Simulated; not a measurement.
Runs of the program on GaSb. All rows change the cell; the cell of one of them follows. Symmetry: F-43m, No. 216, cubic system. The conventional cell has a = 5.863 Å, b = 5.863 Å, c = 5.863 Å, α = 90.00°, β = 90.00°, γ = 90.00°. Sb (site symmetry -43m) is surrounded by 4 Ga at 2.54 Å. Ga (site symmetry -43m) is surrounded by 4 Sb at 2.54 Å.

```tsv
task	level	potentials or basis	spin	cell	k mesh	cutoff (eV)	smearing	other keys	gap on the mesh (eV)	pressure (GPa)	largest force (eV/Å)
projected density of states	PBE+D4	PseudoDojo stringent (PBE files)	SOC, no magnetisation	volume scaled by 0.88	8 × 8 × 8	1551	fermi-dirac 0.05 eV	-	(a)	8.9	-
density of states	PBE	built-in PAW	SOC, no magnetisation	cell strained at random at fixed volume	6 × 6 × 6	420	fermi-dirac 0.05 eV	-	0.09	2.5	0.14
atomic charges	PBEsol+D3(BJ)	built-in PAW	SOC, no magnetisation	atoms moved at random, drawn with an rms of 0.02 Å	6 × 6 × 6	420	tetrahedron	-	0.09	-1.8	0.18
single point	r2SCAN	built-in PAW	off	volume scaled by 1.08	5 × 5 × 5	500	cold 0.01 eV	hamiltonian.xc = r2scan; accuracy = medium	none	-2.9	-
```

Estimate the missing entries.

(a) 0.46.

Caveats: the PAW data sets come from PBE, with cores solved anew for the run's functional, which leaves a small shift of forces and pressure (some runs); with tetrahedron occupations forces and stress needn't match the slope of the energy (some runs).

A k mesh can miss the band edges, and rows without SOC leave out spin-orbit coupling on Ga, Sb.

A gap of «none» marks a metal or a gap under the smearing width.

The runs don't all hold the same shells in valence.

Cost: 4 timed runs behind this (inputs of 2 atoms) took 5.6 s to 6.4 min of wall time each, on one thread of Arm Neoverse V1. Among them: r2SCAN single point, 5.6 s. Launch command: `dft run input.yaml --threads 1 --pin off --max-ram 2560MiB --backend cpu --events-out ev --progress --plain --runs-dir out`. The hosts were shared with other jobs. The program was a development build.
